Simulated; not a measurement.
# TaP: equation of state with PBEsol

TaP:

```
CELL_PARAMETERS angstrom
3.32030 0.00000 0.00000
-1.66015 2.87547 0.00000
0.00000 0.00000 3.31201
ATOMIC_POSITIONS crystal
Ta 0.66667 0.33333 0.00000
P 0.00000 0.00000 0.50000
```

Measurements of this composition are mostly on another form, of space group No. 109.

```json
{
 "Program": "unnamed code",
 "Task": "equation of state",
 "Functional": "PBEsol",
 "Potentials or basis": "all-electron LAPW, scalar-relativistic",
 "Basis error allowed": "0.001 eV/atom",
 "k mesh": "9 × 9 × 8",
 "Occupations": "fermi-dirac, width 0.05 eV",
 "Spin": "no spin polarisation"
}
```

```yaml
Equilibrium_volume: 15.50 Å³/atom
Bulk_modulus_at_fixed_shape_and_positions: 219 GPa
Pressure_derivative_of_the_bulk_modulus: 4.2
```

Energy against volume, from the lowest point:
```csv
volume (Å³/atom),energy (meV/atom)
14.862,19.19
15.178,4.68
15.494,0.00
15.811,4.16
16.127,16.25
16.443,35.49
16.759,61.15
```

All runs of the series together: 3.1 min on 1 thread of Intel(R) Xeon(R) Processor @ 2.70GHz, with other jobs on the host.

Caveat: the cell was scaled at fixed shape and fractional positions, which overstates the stiffness of a crystal with free parameters, most of all of layers and chains. Spin-orbit coupling is left out, which matters for the levels of Ta.
